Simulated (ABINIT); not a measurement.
K:

```
K
1.0
     0.00000    3.39187    3.39187
     3.39187    0.00000    3.39187
     3.39187    3.39187    0.00000
K
1
Direct
  0.00000 0.00000 0.00000
```

This isn't the form of K at room conditions, which is bcc.

* Program: ABINIT 10.8.3 (patched build)
* Task: single point
* Functional: PBE
* Potentials or basis: JTH PAW PBE v2.0
* Cutoff: 435 eV
* k mesh: 7 × 7 × 7
* Occupations: fermi-dirac, width 0.05 eV
* Spin: no spin polarisation

On this cell: pressure -0.2 GPa; band gap on the k mesh none (metal or under the smearing width).

The same run follows on a disturbed copy (cell strained at random at fixed volume):

```xyz
1
Lattice="0.0372 3.4688 3.2843 3.3559 0.0121 3.3095 3.4063 3.5444 -0.0384" Properties=species:S:1:pos:R:3 pbc="T T T"
K     0.0197   -0.0036   -0.0017
```

What changes?

The energy (extrapolated to zero smearing) moves by +2.0 meV/atom; pressure -0.2 GPa; band gap on the k mesh none (metal or under the smearing width).

Stress tensor (GPa, compression positive):
```
-0.19 -0.07  0.02
-0.07 -0.32  0.06
 0.02  0.06 -0.16
```

Of two timed runs behind this (PBE single point), the shorter took 12 s of wall time and the longer 85 s, on one thread of Arm Neoverse V1. Launch command: `abinit run.abi > log 2>&1`. The hosts were shared with other jobs.
